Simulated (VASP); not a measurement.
Write the native input for VASP 6.6.1 that does the following.

```yaml
Task: single point
Functional: PBE
Dispersion: D3(BJ)
Potentials_or_basis: VASP PAW PBE potentials, release 64 (Zn, O)
Cutoff: 520 eV
k_mesh: 12 × 12 × 4
Occupations: gaussian, width 0.05 eV
Spin: no spin polarisation
Dipole_correction: no
Further_INCAR_settings: ALGO = Normal; EDIFF = 1e-06; NBANDS = 26
```

The structure of ZnO lies in POSCAR:

```
ZnO
1.0
    3.0126338642      0.0000000000      0.0000000000
   -1.5063169321      2.6090174587      0.0000000000
    0.0000000000      0.0000000000      8.4933426806
Zn O
2 2
Direct
    0.0000000000      0.0000000000      0.7500000000
    0.0000000000      0.0000000000      0.2500000000
    0.3333333333      0.6666666667      0.2500000000
    0.6666666667      0.3333333333      0.7500000000
```

Measurements of this composition are mostly on another form, of space group No. 186.

The input as run:

INCAR

```
  PREC = Accurate
  ENCUT = 520
  EDIFF = 1E-6
  ISMEAR = 0
  SIGMA = 0.05
  LREAL = False
  LASPH = True
  NELM = 100
  ALGO = Normal
  ISIF = 2
  LWAVE = False
  LCHARG = True
  GGA = PE
  IVDW = 12
  LELF = True
  LVHAR = True
  NBANDS = 26
```

KPOINTS

```
Automatic mesh
0
Gamma
  12 12 4
```

Potentials or basis: VASP PAW PBE potentials, release 64 (Zn, O).

Command:

```console
$ cat potpaw_PBE.64/Zn/POTCAR potpaw_PBE.64/O/POTCAR > POTCAR
$ mpirun -np 1 vasp_std > vasp.out
```

Results of the run:

* Pressure: 30.4 GPa
* Band gap on the k mesh: 0.84 eV, direct
* Dispersion energy per atom: -0.150 eV

Caveat: the pressure on the cell as given is tens of GPa.

Wall time 87 s on 1 thread of Intel(R) Xeon(R) Platinum 8488C (Sapphire Rapids), with other jobs on the host, peak memory 0.24 GiB.
